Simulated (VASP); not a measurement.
# HCl (I4/mmm) in VASP: a series of runs, part 2 of 2

VASP 6.6.1.

### 3 Single point, PBE+D3(BJ)

Input file INCAR:

```
PREC     = Accurate       # precision mode
ENCUT    = 520            # plane-wave cutoff, eV
EDIFF    = 1E-6           # SCF threshold, eV
ISMEAR   = 0              # smearing method
SIGMA    = 0.15           # smearing width, eV
LREAL    = False          # projectors in reciprocal space
LASPH    = True           # aspherical terms in the spheres
NELM     = 100            # most SCF steps
ALGO     = Fast           # electronic algorithm
ISIF     = 2              # what is computed and relaxed
LWAVE    = False          # write WAVECAR
LCHARG   = True           # write CHGCAR
GGA      = PE             # functional
IVDW     = 12             # dispersion correction
LELF     = True           # ELF
LVHAR    = True         
NBANDS   = 11             # bands
```

Input file KPOINTS:

```
Automatic mesh
0
Gamma
  16 16 16
```

Input file POSCAR:

```
HCl
1.0
    0.0000000000      2.8898889380      2.4564055973
    2.8898889380      0.0000000000      2.4564055973
    2.8898889380      2.8898889380      0.0000000000
H Cl
1 1
Direct
    0.0000000000      0.0000000000      0.0000000000
    0.5000000000      0.5000000000      0.5000000000
```

Potentials or basis: VASP PAW PBE potentials, release 64 (H, Cl).

Launch:

```sh
$ cat potpaw_PBE.64/H/POTCAR potpaw_PBE.64/Cl/POTCAR > POTCAR
$ mpirun -np 1 vasp_std > vasp.out
```

OUTCAR:

```text
PREC = Accurate
   ENCUT = 520
   EDIFF = 1E-6
   ISMEAR = 0
   LREAL = False
   LASPH = True
   NELM = 100
   ISIF = 2
   GGA = PE
   IVDW = 12
 IVDW          = 12

 ion  position               nearest neighbor table
   1  0.000  0.000  0.000-
   2  0.500  0.500  0.500-

  LATTYP: Found a body centered tetragonal cell.
 ALAT       =     4.0869201299
 C/A-ratio  =     1.2020815280

  Lattice vectors:

 A1 = (   0.0000000000,  -2.8898889380,  -2.4564055973)
 A2 = (   0.0000000000,   2.8898889380,  -2.4564055973)
 A3 = (   2.8898889380,   0.0000000000,   2.4564055973)

Analysis of symmetry for initial positions (statically):
=====================================================================
 Subroutine PRICEL returns:
 Original cell was already a primitive cell.

 Routine SETGRP: Setting up the symmetry group for a
 body centered tetragonal supercell.

 Subroutine GETGRP returns: Found 16 space group operations
 (whereof 16 operations were pure point group operations)
 out of a pool of 16 trial point group operations.

The static configuration has the point symmetry D_4h.

Analysis of symmetry for dynamics (positions and initial velocities):
=====================================================================
 Subroutine PRICEL returns:
 Original cell was already a primitive cell.

 Routine SETGRP: Setting up the symmetry group for a
 body centered tetragonal supercell.

 Subroutine GETGRP returns: Found 16 space group operations
 (whereof 16 operations were pure point group operations)
 out of a pool of 16 trial point group operations.

The dynamic configuration has the point symmetry D_4h.

 Subroutine INISYM returns: Found 16 space group operations
 (whereof 16 operations are pure point group operations),
 and found     1 'primitive' translations

----------------------------------------------------------------------------------------

                                     Primitive cell

  volume of cell :      41.0291

  direct lattice vectors                    reciprocal lattice vectors
     0.000000000  2.889888938  2.456405597    -0.173017030  0.173017030  0.203549447
     2.889888938  0.000000000  2.456405597     0.173017030 -0.173017030  0.203549447
     2.889888938  2.889888938  0.000000000     0.173017030  0.173017030 -0.203549447

  length of vectors
     3.792807210  3.792807210  4.086920130     0.318280006  0.318280006  0.318280006

  position of ions in fractional coordinates (direct lattice)
     0.000000000  0.000000000  0.000000000
     0.500000000  0.500000000  0.500000000

  ion indices of the primitive-cell ions
   primitive index   ion index
                 1           1
                 2           2

----------------------------------------------------------------------------------------

 KPOINTS: Automatic mesh

Automatic generation of k-mesh.
 Grid dimensions read from file:
 generate k-points for:   16   16   16

 Generating k-lattice:

  Cartesian coordinates                     Fractional coordinates (reciprocal lattice)
    -0.010813564  0.010813564  0.012721840     0.062500000  0.000000000  0.000000000
[... 39 lines left out ...]
 -0.062500  0.062500  0.000000      4.000000
 [... further k-points ...]
   k-points           NKPTS =    349   k-points in BZ     NKDIM =    349   number of bands    NBANDS=     11
   number of dos      NEDOS =    301   number of ions     NIONS =      2
   total plane-waves  NPLWV =  23520
   dimension x,y,z NGX =    28 NGY =   28 NGZ =   30
   dimension x,y,z NGXF=    56 NGYF=   56 NGZF=   60
   ions per type =               1   1
   NGX,Y,Z   is equivalent  to a cutoff of  12.27, 12.27, 12.20 a.u.
   NGXF,Y,Z  is equivalent  to a cutoff of  24.55, 24.55, 24.41 a.u.
 SYSTEM =  unknown system
   PREC   = accura    normal or accurate (medium, high low for compatibility)
   ISTART =      0    job   : 0-new  1-cont  2-samecut
   ICHARG =      2    charge: 1-file 2-atom 10-const
   ISPIN  =      1    spin polarized calculation?
   LNONCOLLINEAR =      F non collinear calculations
   LSORBIT =      F    spin-orbit coupling
   LASPH  =      T    aspherical Exc in radial PAW
   ENCUT  =  520.0 eV  38.22 Ry    6.18 a.u.   7.05  7.05  7.60*2*pi/ulx,y,z
   NELM   =    100;   NELMIN=  2; NELMDL= -5     # of ELM steps
   EDIFF  = 0.1E-05   stopping-criterion for ELM
   LREAL  =      F    real-space projection
   EDIFFG = 0.1E-04   stopping-criterion for IOM
   NSW    =      0    number of steps for IOM
   IBRION =     -1    ionic relax: 0-MD 1-quasi-New 2-CG
   NFREE  =      0    steps in history (QN), initial steepest desc. (CG)
   ISIF   =      2    stress and relaxation
   ISYM   =      2    0-nonsym 1-usesym 2-fastsym
   POTIM  = 0.5000    time-step for ionic-motion
   TEBEG  =    0.0;   TEEND  =   0.0 temperature during run
   PSTRESS=    0.0 pullay stress
   NELECT =       8.0000    total number of electrons
   NUPDOWN=      -1.0000    fix difference up-down
   EMIN   =  10.00;   EMAX   =-10.00  energy-range for DOS
   EFERMI =   0.00;   METHOD = LEGACY
   ISMEAR =     0;   SIGMA  =   0.15  broadening in eV -4-tet -1-fermi 0-gaus
   EFERMI_NEDOS =   21; number of points for ismear=-14 and -15
   IALGO  =     68    algorithm
   IMIX   =      4    mixing-type and parameters
     AMIX     =   0.40;   BMIX     =  1.00
     AMIX_MAG =   1.60;   BMIX_MAG =  1.00
  volume/ion in A,a.u.               =      20.51       138.44
  Fermi-wavevector in a.u.,A,eV,Ry     =   0.949308  1.793933 12.261388  0.901187
  Thomas-Fermi vector in A             =   2.077579
   LORBIT       =      0    0 simple, 1 ext, 2 COOP (PROOUT), +10 PAW based schemes
   GGA     = PE    functional components
   LHFCALC =     F    Hartree Fock is set to
   AEXX    =    0.0000 exact exchange contribution
   IVDW    =    12    specifies the selected vdW correction
   LEPSILON=     F    determine dielectric tensor
   LRPA    =     F    only Hartree local field effects (RPA)
 non-spin polarized calculation
 RMM-DIIS sequential band-by-band and
 Gauss-broadening in eV      SIGMA  =   0.15
  energy-cutoff  :      520.00
  volume of cell :       41.03
 maximum number of plane-waves:      1129
   NGX = 15   NGY = 15   NGZ = 15

 number of electron       8.0000002 magnetization

 Free energy of the ion-electron system (eV)
  ---------------------------------------------------
  ext. energy  EPLUGINS =         0.00000000
  ---------------------------------------------------
  free energy    TOTEN  =        -3.05560072 eV

  energy without entropy =       -3.05243501  energy(sigma->0) =       -3.05401786

 E-fermi :  -2.1549     XC(G=0):  -7.5577

 val. band max:       -2.2259497816   @ k =   0.0000   0.0000   0.0000
 cond. band min:      -2.1219817714   @ k =  -0.4375   0.4375   0.0000
 fundamental gap:      0.1039680103
 Fermi energy:        -2.1549452943

 k-point     1 :       0.0000    0.0000    0.0000
  band No.  band energies     occupation
      1     -15.3955      2.00000
      2      -2.6116      1.99998
      3      -2.3611      1.94804
      4      -2.2260      1.49678
      5      -2.2259      1.49678
      6       8.5672      0.00000
      7      10.2310      0.00000
      8      10.2310      0.00000
      9      11.3772      0.00000
     10      11.7330      0.00000
     11      13.6060      0.00000
[... 309 lines left out ...]
 k-point    24 :      -0.0625    0.0625    0.0000
  band No.  band energies     occupation
      1     -15.3657      2.00000
      2      -2.9524      2.00000
      3      -2.6629      2.00000
      4      -2.2486      1.62298
      5      -1.6763      0.00001
      6       8.3149      0.00000
      7       9.9939      0.00000
      8      10.3516      0.00000
      9      11.0326      0.00000
     10      11.3952      0.00000
     11      14.2521      0.00000

 [... further k-points ...]

------------------------ aborting loop because EDIFF is reached ----------------------------------------

 Edisp (eV)   -0.20306

 E8    (eV) :    -0.0604

  FORCE on cell =-STRESS in cart. coord.  units (eV):
  Direction    XX          YY          ZZ          XY          YZ          ZX
  --------------------------------------------------------------------------------------
  -------------------------------------------------------------------------------------
  Total      -1.43017    -1.43017    -4.82296     0.00000    -0.00000    -0.00000
  in kB     -55.84795   -55.84795  -188.33550     0.00000    -0.00000    -0.00000
  external pressure =     -100.01 kB  Pullay stress =        0.00 kB

 VOLUME and BASIS-vectors are now :
 -----------------------------------------------------------------------------
  energy-cutoff  :      520.00
  volume of cell :       41.03
      direct lattice vectors                 reciprocal lattice vectors
     0.000000000  2.889888938  2.456405597    -0.173017030  0.173017030  0.203549447
     2.889888938  0.000000000  2.456405597     0.173017030 -0.173017030  0.203549447
     2.889888938  2.889888938  0.000000000     0.173017030  0.173017030 -0.203549447

 POSITION                                       TOTAL-FORCE (eV/Angst)
 -----------------------------------------------------------------------------------
      0.00000      0.00000      0.00000        -0.000000     -0.000000      0.000000
      2.88989      2.88989      2.45641         0.000000      0.000000      0.000000
 -----------------------------------------------------------------------------------
    total drift:                                0.000000      0.000000      0.000000

  FREE ENERGIE OF THE ION-ELECTRON SYSTEM (eV)
  ---------------------------------------------------
  free  energy   TOTEN  =        -3.2586589310 eV

  energy  without entropy=       -3.2554932237  energy(sigma->0) =       -3.25707608
```

Wall time 2 min (1 thread of Intel Xeon Platinum 8559C (Emerald Rapids), shared host); peak memory 0.26 GiB.

Results:

* Free energy: -3.2587 eV
* Pressure: -10.0 GPa
* Band gap on the k mesh: none (metal or under the smearing width)
* Dispersion energy per atom: -0.102 eV

Levels at points of the mesh, in eV from the Fermi level:
```tsv
k point	band 1	band 2	band 3	band 4	band 5	band 6	band 7	band 8	band 9
(0.00, 0.00, 0.00)	-13.24	-0.46	-0.21	-0.07	-0.07	10.72	12.39	12.39	13.53
(0.50, 0.00, 0.00)	-12.86	-3.24	-0.43	-0.35	2.51	8.04	10.61	12.08	14.21
(0.50, 0.50, 0.00)	-12.67	-1.90	-0.97	-0.97	-0.32	9.17	13.54	14.37	14.37
(0.50, 0.00, 0.50)	-12.83	-1.84	-1.06	-0.37	-0.20	9.93	11.65	14.26	14.50
```

Caveat: pairwise dispersion overbinds metals, which lowers pressure and volume.

### 4 Single point, PBE+D3(BJ)

Input file INCAR:

```
  PREC = Accurate
  ENCUT = 520
  EDIFF = 1E-6
  ISMEAR = 0
  SIGMA = 0.15
  LREAL = F
  LASPH = T
  NELM = 60
  ALGO = Fast
  ISIF = 2
  LWAVE = F
  LCHARG = T
  GGA = PE
  IVDW = 12
  LELF = T
  LVHAR = T
  NBANDS = 11
```

Input file KPOINTS:

```
regular mesh
0
Gamma
  16 16 16
```

Input file POSCAR:

```
HCl
1.0
    0.0000000000      2.9738742031      2.3196218784
    2.9738742031      0.0000000000      2.3196218784
    2.9738742031      2.9738742031      0.0000000000
H Cl
1 1
Direct
    0.0000000000      0.0000000000      0.0000000000
    0.5000000000      0.5000000000      0.5000000000
```

Potentials or basis: VASP PAW PBE potentials, release 64 (H, Cl).

Launch:

```sh
$ cat potpaw_PBE.64/H/POTCAR potpaw_PBE.64/Cl/POTCAR > POTCAR
$ mpirun -np 1 vasp_std > vasp.out
```

OUTCAR:

```text
PREC = Accurate
   ENCUT = 520
   EDIFF = 1E-6
   ISMEAR = 0
   LREAL = F
   LASPH = T
   NELM = 60
   ISIF = 2
   GGA = PE
   IVDW = 12
 IVDW          = 12

 ion  position               nearest neighbor table
   1  0.000  0.000  0.000-
   2  0.500  0.500  0.500-

  LATTYP: Found a body centered tetragonal cell.
 ALAT       =     4.2056932308
 C/A-ratio  =     1.1030865786

  Lattice vectors:

 A1 = (   0.0000000000,  -2.9738742031,  -2.3196218784)
 A2 = (   0.0000000000,   2.9738742031,  -2.3196218784)
 A3 = (   2.9738742031,   0.0000000000,   2.3196218784)

Analysis of symmetry for initial positions (statically):
=====================================================================
 Subroutine PRICEL returns:
 Original cell was already a primitive cell.

 Routine SETGRP: Setting up the symmetry group for a
 body centered tetragonal supercell.

 Subroutine GETGRP returns: Found 16 space group operations
 (whereof 16 operations were pure point group operations)
 out of a pool of 16 trial point group operations.

The static configuration has the point symmetry D_4h.

[... 171 lines left out ...]
      1     -15.4593      2.00000
      2      -2.8191      2.00000
      3      -2.2712      1.78342
      4      -2.2085      1.48088
      5      -2.2085      1.48088
      6       7.9302      0.00000
      7      10.2614      0.00000
      8      10.2614      0.00000
      9      11.2031      0.00000
     10      11.9375      0.00000
     11      13.3359      0.00000
[... 309 lines left out ...]
 k-point    24 :      -0.0625    0.0625    0.0000
  band No.  band energies     occupation
      1     -15.4313      2.00000
      2      -2.8650      2.00000
      3      -2.8197      2.00000
      4      -2.2408      1.65742
      5      -1.7115      0.00005
      6       7.7820      0.00000
      7      10.0993      0.00000
      8      10.3748      0.00000
      9      10.6786      0.00000
     10      11.8231      0.00000
     11      14.1693      0.00000

 [... further k-points ...]

------------------------ aborting loop because EDIFF is reached ----------------------------------------

 Edisp (eV)   -0.20156

 E8    (eV) :    -0.0598

  FORCE on cell =-STRESS in cart. coord.  units (eV):
  Direction    XX          YY          ZZ          XY          YZ          ZX
  --------------------------------------------------------------------------------------
  -------------------------------------------------------------------------------------
  Total      -0.97331    -0.97331    -5.88541     0.00000     0.00000     0.00000
  in kB     -38.00750   -38.00750  -229.82387     0.00000     0.00000     0.00000
  external pressure =     -101.95 kB  Pullay stress =        0.00 kB

 VOLUME and BASIS-vectors are now :
 -----------------------------------------------------------------------------
  energy-cutoff  :      520.00
  volume of cell :       41.03
      direct lattice vectors                 reciprocal lattice vectors
     0.000000000  2.973874203  2.319621878    -0.168130851  0.168130851  0.215552373
     2.973874203  0.000000000  2.319621878     0.168130851 -0.168130851  0.215552373
     2.973874203  2.973874203  0.000000000     0.168130851  0.168130851 -0.215552373

 POSITION                                       TOTAL-FORCE (eV/Angst)
 -----------------------------------------------------------------------------------
      0.00000      0.00000      0.00000        -0.000000     -0.000000      0.000000
      2.97387      2.97387      2.31962         0.000000      0.000000     -0.000000
 -----------------------------------------------------------------------------------
    total drift:                                0.000000      0.000000      0.000000

  FREE ENERGIE OF THE ION-ELECTRON SYSTEM (eV)
  ---------------------------------------------------
  free  energy   TOTEN  =        -3.4982233374 eV

  energy  without entropy=       -3.4949643396  energy(sigma->0) =       -3.49659384
```

stdout:

```text
POSCAR found type information on POSCAR H Cl
 POSCAR found :  2 types and       2 ions
 scaLAPACK will be used
 LDA part: xc-table for (Slater+PW92), standard interpolation
 POSCAR, INCAR and KPOINTS ok, starting setup
 FFT: planning ... GRIDC
 FFT: planning ... GRID_SOFT
 FFT: planning ... GRID
 WAVECAR not read
 entering main loop
```

Run time: 2 min. Hardware: 1 thread of Intel Xeon Platinum 8559C (Emerald Rapids), shared host; peak memory 0.26 GiB.

What came out:

| Quantity | Value |
| --- | --- |
| Free energy | -3.4982 eV |
| Pressure | -10.2 GPa |
| Band gap on the k mesh | none (metal or under the smearing width) |
| Dispersion energy per atom | -0.101 eV |

Stress tensor (GPa, compression positive):
```
 -3.80   0.00   0.00
  0.00  -3.80   0.00
  0.00   0.00 -22.98
```

Levels at points of the mesh, in eV from the Fermi level:
```tsv
k point	band 1	band 2	band 3	band 4	band 5	band 6	band 7	band 8
(0.00, 0.00, 0.00)	-13.32	-0.68	-0.13	-0.07	-0.07	10.07	12.40	12.40
(0.50, 0.00, 0.00)	-12.92	-3.51	-0.50	-0.46	3.03	7.99	10.29	12.70
(0.50, 0.50, 0.00)	-12.72	-1.93	-1.10	-1.10	-0.32	8.95	14.11	14.11
(0.50, 0.00, 0.50)	-12.93	-1.88	-1.22	-0.23	-0.15	10.24	11.40	13.60
```

Caveat: pairwise dispersion overbinds metals, which lowers pressure and volume.
